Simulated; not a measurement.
# LuN and LuAs in the rock salt type

Computed with DFT PBE, scalar-relativistic, plane waves, PAW. All cells share a 420 eV cutoff and Γ-centred k meshes spaced about 0.3 Å⁻¹ or finer (0.25 for metals, 2π included). No spin polarisation.

The zero of energy is the elements' standard structures at the same level (N₂ as a molecule); no fitted shifts are applied.

LuN in the rock salt type (Fm-3m (No. 225); COD) has a = 4.762 Å, 13.50 Å³/atom, shortest distance 2.38 Å (Lu–N), formation energy -1.76 eV/atom, no gap on its mesh:

```
Lu N
1.0
     0.00000    2.38119    2.38119
     2.38119    0.00000    2.38119
     2.38119    2.38119    0.00000
Lu N
1 1
Direct
  0.00000 0.00000 0.00000
  0.50000 0.50000 0.50000
```

Problem. Predict cell, gap and energy of LuAs in the same type.

Solution. LuAs (Materials Project) has a = 5.697 Å, 23.12 Å³/atom, shortest distance 2.85 Å (Lu–As), formation energy -1.44 eV/atom, no gap on its mesh. The volume per atom changes by +71.3 % and the formation energy by +0.32 eV/atom (from unrounded values). The covalent radius goes from 0.71 Å (N) to 1.19 Å (As), a change of +0.48 Å, and the shortest distance changes by +0.47 Å; the electronegativity goes from 3.04 to 2.18.

```
CELL_PARAMETERS angstrom
0.00000 2.84862 2.84862
2.84862 0.00000 2.84862
2.84862 2.84862 0.00000
ATOMIC_POSITIONS crystal
Lu 0.50000 0.50000 0.50000
As 0.00000 0.00000 0.00000
```

The zero gap of LuN Fm-3m may come from the functional, which often closes small gaps. The reference form of As is held partly by dispersion forces, which this level lacks. Whether either cell is stable depends on other phases, which aren't compared here.
